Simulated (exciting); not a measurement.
# TePd (P6_3/mmc) in exciting: a series of runs, part 2 of 2

exciting sodium. The steps go on from the part before.

### 3 Electric field gradients, OLYP (atoms moved at random, drawn with an rms of 0.02 Å)

Input file input.xml:

```xml
<input>
  <title>TePd</title>
  <structure speciespath="./" tshift="false">
    <crystal scale="7.8463318421">
      <basevect>0.999999999995 0.000000000000 0.000000000000</basevect>
      <basevect>-0.499999999997 0.866025403791 0.000000000000</basevect>
      <basevect>0.000000000000 0.000000000000 1.366031646629</basevect>
    </crystal>
    <species speciesfile="Te.xml" rmt="2.3">
      <atom coord="0.665100000000 0.331760000000 0.748871000000"/>
      <atom coord="0.336165000000 0.667935000000 0.248406000000"/>
    </species>
    <species speciesfile="Pd.xml" rmt="2.3">
      <atom coord="0.003463000000 -0.000131000000 0.494419000000"/>
      <atom coord="0.001983000000 0.006948000000 0.000920000000"/>
    </species>
  </structure>
  <groundstate do="fromscratch" ngridk="4 4 3" rgkmax="9" gmaxvr="14" lmaxapw="10" lmaxmat="10" lmaxvr="8" stype="Gaussian" swidth="0.00367493" nempty="22" ValenceRelativity="iora*" epsengy="1e-05" epspot="1e-05" maxscl="60" tforce="true" outputlevel="high">
    <libxc exchange="XC_GGA_X_OPTX" correlation="XC_GGA_C_LYP"/>
  </groundstate>
  <properties>
    <EFG/>
    <mossbauer/>
  </properties>
</input>
```

Potentials or basis: all-electron LAPW+lo, shipped species files, valence relativity iora*.

Command:

```sh
$ OMP_NUM_THREADS=1 exciting_smp
```

INFO.OUT:

```text
================================================================================
EXCITING SODIUM started
[... 10 lines left out ...]

 Lattice vectors (cartesian) :
      7.8463318421      0.0000000000      0.0000000000
     -3.9231659210      6.7951227018      0.0000000000
      0.0000000000      0.0000000000     10.7183376063

 Reciprocal lattice vectors (cartesian) :
      0.8007799611      0.4623305261     -0.0000000000
      0.0000000000      0.9246610522      0.0000000000
      0.0000000000     -0.0000000000      0.5862089382

 Unit cell volume                           :     571.4673298579
 Brillouin zone volume                      :       0.4340584325

 Species :    1 (Te)
     parameters loaded from                 :    Te.xml
     name                                   :    tellurium
     nuclear charge                         :     -52.00000000
     electronic charge                      :      52.00000000
     atomic mass                            :  232600.57070000
     muffin-tin radius                      :       2.30000000
     # of radial points in muffin-tin       :     400

     atomic positions (lattice) :
       1 :   0.66510000  0.33176000  0.74887100
       2 :   0.33616500  0.66793500  0.24840600

 Species :    2 (Pd)
     parameters loaded from                 :    Pd.xml
     name                                   :    palladium
     nuclear charge                         :     -46.00000000
     electronic charge                      :      46.00000000
     atomic mass                            :  193991.79260000
     muffin-tin radius                      :       2.30000000
     # of radial points in muffin-tin       :     350

     atomic positions (lattice) :
       1 :   0.00346300  0.99986900  0.49441900
       2 :   0.00198300  0.00694800  0.00092000

 Total number of atoms per unit cell        :       4
[... 862 lines left out ...]
 Fermi energy                               :         0.32556918
 Kinetic energy                             :     24926.28087995
 Coulomb energy                             :    -47972.89401743
 Exchange energy                            :      -640.47683003
 Correlation energy                         :       -10.05660695
 Sum of eigenvalues                         :    -14286.94032894
 Effective potential energy                 :    -39213.22120890
 Coulomb potential energy                   :    -38356.96358844
 xc potential energy                        :      -856.25762046
 Hartree energy                             :      7447.12292802
 Electron-nuclear energy                    :    -53251.20944447
 Nuclear-nuclear energy                     :     -2168.80750097
 Madelung energy                            :    -28794.41222321
 Core-electron kinetic energy               :         0.00000000

 DOS at Fermi energy (states/Ha/cell)       :        83.80777859

 Electron charges :
     core                                   :       128.00000000
     core leakage                           :         0.00410514
     valence                                :        68.00000000
     interstitial                           :         9.28424061
     charge in muffin-tin spheres :
                  atom     1    Te          :        48.98071165
                  atom     2    Te          :        48.98562117
                  atom     3    Pd          :        44.37432349
                  atom     4    Pd          :        44.37510309
     total charge in muffin-tins            :       186.71575939
     total charge                           :       196.00000000

++++++++++++++++++++++++++++++++++++++++++++++++++++++++++++++++++++++++++++++++
+ Self-consistent loop stopped                                                 +
++++++++++++++++++++++++++++++++++++++++++++++++++++++++++++++++++++++++++++++++
 STATE.OUT is written

--------------------------------------------------------------------------------
- Writing atomic positions and forces                                          -
--------------------------------------------------------------------------------

 Atomic positions (lattice) :
 atom     1  Te  :     0.66510000    0.33176000    0.74887100
 atom     2  Te  :     0.33616500    0.66793500    0.24840600
 atom     3  Pd  :     0.00346300    0.99986900    0.49441900
 atom     4  Pd  :     0.00198300    0.00694800    0.00092000

 Total atomic forces including IBS (cartesian) :
 atom     1  Te  :     0.00037191    0.00104434   -0.00049668
 atom     2  Te  :    -0.00027932    0.00052869   -0.00014660
 atom     3  Pd  :    -0.00064740   -0.00007434    0.00454768
 atom     4  Pd  :     0.00055481   -0.00149869   -0.00390440

 Atomic force components including IBS (cartesian) :
 atom     1  Te  :     0.00890791    0.01806930   -0.00257220   HF force
                 :    -0.01140258   -0.02052573    0.00259914   core correction
                 :     0.00286658    0.00350077   -0.00052361   IBS correction
 atom     2  Te  :    -0.00752810    0.00239775    0.00034310   HF force
                 :     0.00983486   -0.00070009   -0.00094582   core correction
                 :    -0.00258608   -0.00116897    0.00045612   IBS correction
 atom     3  Pd  :    -0.00038328   -0.01068598   -0.01271107   HF force
                 :    -0.00093292    0.01275126    0.02000904   core correction
                 :     0.00066880   -0.00213963   -0.00275029   IBS correction
 atom     4  Pd  :    -0.00099653   -0.00978107    0.01494017   HF force
                 :     0.00250064    0.00847456   -0.02166235   core correction
                 :    -0.00094930   -0.00019217    0.00281778   IBS correction

********************************************************************************
* Groundstate module stopped                                                   *
********************************************************************************

================================================================================
| EXCITING SODIUM stopped                                                      =
================================================================================
```

stdout:

```text
Info(writeefg): electric field gradient written to EFG.OUT

Info(mossbauer):
 Mossbauer parameters written to MOSSBAUER.OUT
```

EFG.OUT:

```text
(electric field gradient tensor is in Cartesian coordinates)

Species :    1 (), atom :    1

 EFG tensor :
  0.3792817664      0.2394994479E-01  0.3208004233E-02
  0.2394994479E-01  0.4228004743     -0.2727480076E-02
  0.3208004233E-02 -0.2727480076E-02 -0.8020822406
 trace :   0.6550315845E-14
 eigenvalues :
 -0.8020973208      0.3686965918      0.4334007290

Species :    1 (), atom :    2

 EFG tensor :
  0.4979654979      0.3214209466E-01 -0.3753578685E-02
  0.3214209466E-01  0.3661653606      0.7333861378E-02
 -0.3753578685E-02  0.7333861378E-02 -0.8641308584
 trace :  -0.9880984919E-14
 eigenvalues :
 -0.8641860074      0.3587968780      0.5053891294

Species :    2 (), atom :    1

 EFG tensor :
 -0.1706169015      0.4927776040E-02 -0.7558956086E-03
  0.4927776040E-02 -0.1777181848     -0.1251074774E-02
 -0.7558956086E-03 -0.1251074774E-02  0.3483350863
 trace :  -0.9992007222E-15
 eigenvalues :
 -0.1802423790     -0.1680968181      0.3483391971

Species :    2 (), atom :    2

 EFG tensor :
 -0.1689706526      0.3834350195E-02  0.1414886825E-02
  0.3834350195E-02 -0.1781518977     -0.1263239017E-02
  0.1414886825E-02 -0.1263239017E-02  0.3471225503
 trace :   0.6661338148E-15
 eigenvalues :
 -0.1795478799     -0.1675815371      0.3471294170
```

Results:

| Property | Result |
| --- | --- |
| Free energy | -644832.2238 eV |
| Largest force | 0.236 eV/Å |
| Band gap on the k mesh | none (metal or under the smearing width) |
| All electrons inside the program's atomic spheres | Te 48.98, 48.99; Pd 44.37, 44.38 (radii Te 2.3, Pd 2.3 bohr) |
| Density of states at the Fermi level | 3.08 states/eV per cell |

Forces in eV/Å, atoms in the order of the input:
```
Te   0.019  0.054 -0.026
Te  -0.014  0.027 -0.008
Pd  -0.033 -0.004  0.234
Pd   0.029 -0.077 -0.201
```

Electric field gradients, principal values (1e21 V/m²):
| atom | Vxx | Vyy | Vzz | η |
| --- | --- | --- | --- | --- |
| 1 Te | -3.583 | -4.211 | 7.794 | 0.08 |
| 2 Te | -3.487 | -4.911 | 8.398 | 0.17 |
| 3 Pd | 1.633 | 1.752 | -3.385 | 0.03 |
| 4 Pd | 1.628 | 1.745 | -3.373 | 0.03 |

Caveat: the k mesh is coarse (spacing up to 0.44 Å⁻¹), so the values aren't converged; the field gradient of a metal still moves by tens of percent with the k mesh; the log's total energy holds no entropy term; the free energy is that total less TS from the occupations; EFG.OUT prints the tensor in atomic units and with the sign opposite to the usual one. Spin-orbit coupling is left out, which matters for the levels of Te.

### 4 Real-space fields, RGE2+TS

Input file input.xml:

```xml
<input>
  <title>TePd</title>
  <structure speciespath="./" tshift="false" cartesian="true">
    <crystal scale="1.88972612463">
      <basevect>4.152100000000 0.000000000000 0.000000000000</basevect>
      <basevect>-2.076050000000 3.595824079100 0.000000000000</basevect>
      <basevect>0.000000000000 0.000000000000 5.671900000000</basevect>
    </crystal>
    <species speciesfile="Te.xml" rmt="2.3">
      <atom coord="3.923165921422 2.265040900385 8.038753204699"/>
      <atom coord="-0.000000000392 4.530081801449 2.679584401566"/>
    </species>
    <species speciesfile="Pd.xml" rmt="2.3">
      <atom coord="0.000000000000 0.000000000000 5.359168803132"/>
      <atom coord="0.000000000000 0.000000000000 0.000000000000"/>
    </species>
  </structure>
  <groundstate do="fromscratch" ngridk="7 7 5" rgkmax="8" gmaxvr="14" lmaxapw="10" lmaxmat="10" lmaxvr="8" stype="Gaussian" swidth="0.00367493" nempty="22" ValenceRelativity="iora*" epsengy="1e-05" epspot="1e-05" maxscl="60" outputlevel="normal">
    <libxc exchange="XC_GGA_X_RGE2" correlation="XC_GGA_C_RGE2"/>
  </groundstate>
  <properties>
    <chargedensityplot>
      <plot3d>
        <box grid="21 21 29">
          <origin coord="0 0 0"/>
          <point coord="1 0 0"/>
          <point coord="0 1 0"/>
          <point coord="0 0 1"/>
        </box>
      </plot3d>
    </chargedensityplot>
    <elfplot>
      <plot3d>
        <box grid="21 21 29">
          <origin coord="0 0 0"/>
          <point coord="1 0 0"/>
          <point coord="0 1 0"/>
          <point coord="0 0 1"/>
        </box>
      </plot3d>
    </elfplot>
    <exccplot>
      <plot3d>
        <box grid="21 21 29">
          <origin coord="0 0 0"/>
          <point coord="1 0 0"/>
          <point coord="0 1 0"/>
          <point coord="0 0 1"/>
        </box>
      </plot3d>
    </exccplot>
    <TSvdW/>
  </properties>
</input>
```

Potentials or basis: all-electron LAPW+lo, shipped species files, valence relativity iora*.

Command:

```sh
$ OMP_NUM_THREADS=1 exciting_smp
```

INFO.OUT:

```text
================================================================================
EXCITING SODIUM started
[... 10 lines left out ...]

 Lattice vectors (cartesian) :
      7.8463318421      0.0000000000      0.0000000000
     -3.9231659210      6.7951227018      0.0000000000
      0.0000000000      0.0000000000     10.7183376063

 Reciprocal lattice vectors (cartesian) :
      0.8007799611      0.4623305261     -0.0000000000
      0.0000000000      0.9246610522      0.0000000000
      0.0000000000     -0.0000000000      0.5862089382

 Unit cell volume                           :     571.4673298618
 Brillouin zone volume                      :       0.4340584325

 Species :    1 (Te)
     parameters loaded from                 :    Te.xml
     name                                   :    tellurium
     nuclear charge                         :     -52.00000000
     electronic charge                      :      52.00000000
     atomic mass                            :  232600.57070000
     muffin-tin radius                      :       2.30000000
[... 60 lines left out ...]
 Smearing width                             :       0.00367493

 Using multisecant Broyden potential mixing
[... 16 lines left out ...]
+ SCF iteration number :    1                                                  +
++++++++++++++++++++++++++++++++++++++++++++++++++++++++++++++++++++++++++++++++
 Total energy                               :    -23629.18500944
 _______________________________________________________________
 Fermi energy                               :         0.37023669
 Kinetic energy                             :     24934.55123664
 Coulomb energy                             :    -47934.76136648
 Exchange energy                            :      -617.53521529
 Correlation energy                         :       -11.43966432
[... 552 lines left out ...]
 RMS change in effective potential (target) :  0.986291E-09  ( 0.100000E-04)
 Absolute change in total energy   (target) :  0.100408E-08  ( 0.100000E-04)
 Charge distance                   (target) :  0.112146E-09  ( 0.100000E-04)

++++++++++++++++++++++++++++++++++++++++++++++++++++++++++++++++++++++++++++++++
| Convergency criteria checked for the last 2 iterations                       +
| Convergence targets achieved. Performing final SCF iteration                 +
++++++++++++++++++++++++++++++++++++++++++++++++++++++++++++++++++++++++++++++++
 Total energy                               :    -23677.62069362
 _______________________________________________________________
 Fermi energy                               :         0.31573925
 Kinetic energy                             :     24904.02271160
 Coulomb energy                             :    -47951.28013723
 Exchange energy                            :      -618.91249320
 Correlation energy                         :       -11.45077479

 DOS at Fermi energy (states/Ha/cell)       :        58.04113522

 Electron charges :
     core                                   :       128.00000000
     core leakage                           :         0.00424083
     valence                                :        68.00000000
     interstitial                           :         9.45148106
     charge in muffin-tin spheres :
                  atom     1    Te          :        48.95844131
                  atom     2    Te          :        48.95844131
                  atom     3    Pd          :        44.31581133
                  atom     4    Pd          :        44.31582498
     total charge in muffin-tins            :       186.54851894
     total charge                           :       196.00000000

++++++++++++++++++++++++++++++++++++++++++++++++++++++++++++++++++++++++++++++++
[... 12 lines left out ...]
| EXCITING SODIUM stopped                                                      =
================================================================================
```

LINENGY.OUT:

```text
Species :    1 (Te), atom :    1
 APW functions :
  l =  0, order =  1 :   0.1500000000
  l =  1, order =  1 :   0.1900000000
  l =  2, order =  1 :    1.125000000
  l =  3, order =  1 :   0.1500000000
  l =  3, order =  2 :   0.1500000000
  l =  4, order =  1 :   0.1500000000
[... 11 lines left out ...]
  l = 10, order =  1 :   0.1500000000
  l = 10, order =  2 :   0.1500000000
[... 99 lines left out ...]
 local-orbital functions :
  l.o. =  1, l =  0, order =  1 :   0.4250000000
  l.o. =  1, l =  0, order =  2 :   0.4250000000
  l.o. =  2, l =  1, order =  1 :   0.9475000000
  l.o. =  2, l =  1, order =  2 :   0.9475000000
  l.o. =  3, l =  2, order =  1 :   0.2775000000
  l.o. =  3, l =  2, order =  2 :   0.2775000000
  l.o. =  4, l =  0, order =  1 :   0.4250000000
  l.o. =  4, l =  0, order =  2 :   0.4250000000
  l.o. =  4, l =  0, order =  3 :   -2.795500000
  l.o. =  5, l =  1, order =  1 :   0.9475000000
  l.o. =  5, l =  1, order =  2 :   0.9475000000
  l.o. =  5, l =  1, order =  3 :   -1.535400000
```

Hardware: 1 thread of Arm Neoverse V2, shared host.

Results:

```
Band gap on the k mesh                            : none (metal or under the smearing width)
All electrons inside the program's atomic spheres : Te 48.96; Pd 44.32 (radii Te 2.3, Pd 2.3 bohr)
Dispersion energy per atom                        : -0.256 eV
Density of states at the Fermi level              : 2.13 states/eV per cell
```

Caveat: the dispersion energy is computed afterwards and isn't part of the total energy.

### 5 For comparison

An earlier run on the cell as given: functional PBEsol; potentials or basis all-electron LAPW+lo, shipped species files, valence relativity iora*; rgkmax 9; k mesh 7 × 7 × 5; occupations fermi-dirac, width 0.05 eV; no spin polarisation.

* Band gap on the k mesh: none (metal or under the smearing width)
* All electrons inside the program's atomic spheres: Te 48.97; Pd 44.32 (radii Te 2.3, Pd 2.3 bohr)

### 6 Summary

| task | level | cell | k mesh | smearing | outputlevel | rgkmax | mesh quality | gap on the mesh (eV) |
| --- | --- | --- | --- | --- | --- | --- | --- | --- |
| band structure | PBEsol+D2 | volume scaled by 1.25 | 7 × 7 × 5 | methfessel-paxton 0.05 eV | normal | 8 | not flagged | none |
| electric field gradients | OLYP | atoms moved at random, drawn with an rms of 0.02 Å | 4 × 4 × 3 | gaussian 0.1 eV | high | 9 | coarse | none |
| real-space fields | RGE2+TS | as given | 7 × 7 × 5 | gaussian 0.1 eV | normal | 8 | not flagged | none |
| single point | PBEsol | as given | 7 × 7 × 5 | fermi-dirac 0.05 eV | - | 9 | not flagged | none |

Alike in all rows: potentials or basis all-electron LAPW+lo, shipped species files, valence relativity iora*; no spin polarisation.

Caveats: some runs use coarse meshes; the dispersion energy is computed afterwards and isn't part of the total energy (some runs); the free energy is that total less TS from the occupations (some runs); spin-orbit coupling is left out, which moves the levels of the heavy elements (some runs); the field gradient of a metal still moves by tens of percent with the k mesh (some runs); EFG.OUT prints the tensor in atomic units and with the sign opposite to the usual one (some runs).

Compare energies only between runs with the same functional and basis.
